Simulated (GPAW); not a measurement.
Runs of GPAW 26.7.0 on SiC. The structure is hexagonal, space group P6_3mc (No. 186). The conventional cell has a = 3.076 Å, b = 3.076 Å, c = 10.071 Å, α = 90.00°, β = 90.00°, γ = 120.00°. Si (site symmetry 3m) has 4 C at 1.88 to 1.89 Å as nearest neighbours. Si (site symmetry 3m) has 4 C at 1.88 to 1.89 Å as nearest neighbours. C (site symmetry 3m) has 4 Si at 1.88 to 1.89 Å as nearest neighbours. Around C (site symmetry 3m) lie 4 Si at 1.88 to 1.89 Å. The cell is a database's computed one.

```tsv
task	level	potentials or basis	cell	k mesh	cutoff (eV)	smearing	optimizer	fmax	max steps	eigensolver	band path	mesh quality	gap on the mesh (eV)	pressure (GPa)	relaxed volume (Å³/atom)
relaxation of cell and atoms	RPBE	the program's PAW data sets (release 1.2.1) made for this functional, pw	relaxed	6 × 6 × 2	800	fermi-dirac 0.05 eV	LBFGS	0.02 eV/Å	40	-	-	coarse	2.23	0.0	(c)
relaxation of cell and atoms	OLYP	PAW data sets generated in the run's folder for this functional, pw	relaxed	6 × 6 × 2	800	fermi-dirac 0.05 eV	BFGS	0.02 eV/Å	100	davidson	-	coarse	2.29	0.0	(b)
band structure	SCAN	GPAW PAW data sets (gpaw-data 1.2.1), pw	as given	6 × 6 × 2	800	fermi-dirac 0.05 eV	-	-	-	-	GMKGALHA,LM,KH	coarse	2.58	0.9	-
eps q	LDA	the program's PAW data sets (release 1.2.1) made for this functional, pw	as given	8 × 8 × 2	650	fermi-dirac 0.001 eV	-	-	-	-	-	not flagged	(a)	-	-
relaxation of cell and atoms	OLYP+D3(BJ)	PAW data sets generated in the run's folder for this functional, pw	relaxed	6 × 6 × 2	800	fermi-dirac 0.05 eV	FIRE	0.01 eV/Å	100	davidson	-	coarse	2.28	0.1	9.78
optical spectrum	RPBE	the program's PAW data sets (release 1.2.1) made for this functional, pw	as given	8 × 8 × 2	650	fermi-dirac 0.001 eV	-	-	-	-	-	not flagged	2.23	-	-
band structure	rSCAN	GPAW PAW data sets (gpaw-data 1.2.1), pw	as given	6 × 6 × 2	800	fermi-dirac 0.05 eV	-	-	-	-	GMKGALHA,LM,KH	coarse	2.62	0.4	-
```

Alike in all rows: no spin polarisation.

Q: Fill in the values left out.

A: (a) 2.17; (b) 10.49; (c) 10.72.

Caveats: the real-space grid changes only in steps as the cell moves (some runs); the PAW data sets were made with another functional, which shifts forces and pressure a little (some runs); the forces don't sum to zero, a sign of grid noise (some runs); the long-wavelength limit can be off by a per cent or two (some runs); an odd mesh through Γ misses points on the zone boundary, where band edges often lie (some runs).

Not every run made on this cell is shown here.

Timing: 7 timed runs behind this (inputs of 8 atoms) took 2 to 18 min of wall time each (median 6.9 min), on one thread of various Arm Neoverse and Intel Xeon processors. For example: RPBE cell relaxation, 2 min; OLYP cell relaxation, 3.1 min; rSCAN band structure, 6.9 min; OLYP+D3(BJ) cell relaxation, 6.9 min; SCAN band structure, 15 min. This isn't a like-for-like benchmark. The hosts were shared with other jobs.
